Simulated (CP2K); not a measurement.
Crystal: Mo2N.

```
CELL_PARAMETERS angstrom
5.27151 0.00000 0.00000
4.48393 2.77185 0.00000
4.48393 1.27403 2.46170
ATOMIC_POSITIONS crystal
Mo 0.75711 0.75711 0.75711
Mo 0.24289 0.24289 0.24289
N 0.00000 0.00000 0.00000
```

The cell comes from a database or a generator and needn't be the stable form of this composition.

Base run:

```yaml
Program: CP2K 2026.2
Functional: SCAN
Potentials_or_basis: POTENTIAL_UZH Mo GTH-SCAN-q14, N GTH-SCAN-q5; TZVP-MOLOPT-SCAN-GTH basis
Density_cutoff: 9184 eV
k_mesh: 11 × 11 × 11
Occupations: fermi-dirac, width 0.05 eV
Spin: no spin polarisation
```

Its results: band gap on the k mesh none (metal or under the smearing width); pressure 0.1 GPa; largest force 0.316 eV/Å.

Task: The run is repeated on the same cell with these changes: functional from SCAN to r2SCAN; ngrids from 5 to 4. What comes out?

Result: Band gap on the k mesh none (metal or under the smearing width); pressure 2.1 GPa; largest force 0.093 eV/Å.

Caveats: the basis of atomic orbitals isn't converged, which shifts pressures, moduli and gaps.

Not every run made on this cell is shown here.

Wall times with 3 atoms in the input: SCAN band structure, 9.9 min; r2SCAN band structure, 13 min. They ran on one thread of Arm Neoverse V2. Launch command: `OMP_NUM_THREADS=1 cp2k.psmp -i mo2n_bands.inp -o mo2n_bands.out`. This isn't a like-for-like benchmark. The hosts were shared with other jobs, which can slow a run.
